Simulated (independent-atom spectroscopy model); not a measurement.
Simulated microprobe data: single-scattering Monte Carlo (8000 tracks, Dirac elastic cross sections, Joy-Luo stopping), k-ratios against notional pure-element standards, absorption on the way out, no fluorescence or Coster-Kronig feeding. H to Be give no line.

Q: At 5 keV and take-off angle 52.5° a compound of density 4.701 g/cm³ gives the k-ratios Zr Lα 0.671, Cl Kα 0.322. It holds only these elements. What is its simplest formula?

A: The composition follows by iterating the matrix correction: ZrCl, with mass fractions Zr 72.0 %, Cl 28.0 %. The matrix corrections, mass fraction over k-ratio, are Zr 1.07, Cl 0.87; the escaping fractions of the generated X-rays are Zr 0.98, Cl 0.96.

Run: 0.19 s of CPU time on 1 thread of Intel(R) Xeon(R) Processor @ 2.60GHz (shared host), peak memory 0.87 GiB. The time includes the standards where they had not yet been cached.
